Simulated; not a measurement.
## HgF2 under changes of volume

One of the cells (14.169 Å³/atom); the others are scaled copies at fixed shape and fractional positions:

```xyz
3
Lattice="0.0000 2.7700 2.7700 2.7700 0.0000 2.7700 2.7700 2.7700 0.0000" Properties=species:S:1:pos:R:3 pbc="T T T"
Hg    0.0000    0.0000    0.0000
F     4.1550    4.1550    4.1550
F     1.3850    1.3850    1.3850
```

* Program: an electronic-structure code
* Functional: LDA
* Potentials or basis: built-in PAW
* Cutoff: 420 eV (not typed: the program's choice for these potentials)
* k mesh: 8 × 8 × 8
* Occupations: fermi-dirac, width 0.05 eV
* Spin: no spin polarisation

```csv
volume (Å³/atom),energy over the lowest point (meV/atom),pressure (GPa)
13.319,0.86,1.8
13.603,0.00,-0.8
13.886,3.39,-3.0
14.169,?,?
14.453,21.00,-6.8
14.736,34.43,-8.3
15.019,50.32,-9.7
```

Problem. What does the run at 14.169 Å³/atom give?

Solution. Energy over the lowest point 10.51 meV/atom; pressure -5.0 GPa.

Worked out: A Birch-Murnaghan fit of order 3 (a polynomial in V^(-2/3)) to the other rows has its minimum at 13.51 Å³/atom with B0 = V·E''(V) = 119 GPa and B' = 5.0. It gives 10.53 meV/atom at 14.169 Å³/atom, against the run's 10.51, and -dE/dV = -5.0 GPa, against -5.0.

Energies are extrapolated to zero smearing.

Caveats: the PAW data sets come from PBE, with cores solved anew for the run's functional, which leaves a small shift of forces and pressure.

Cost: 7 timed runs behind this (LDA single point; inputs of 3 atoms) took 1.4 to 1.9 s of wall time each (median 1.4 s), on 2 threads of Arm Neoverse N1. Launch command: `dft run input.yaml --threads 2 --pin off --max-ram 5632MiB --backend cpu --events-out ev --progress --plain --runs-dir out`. The hosts were shared, so the times are rough. The program was a development build.
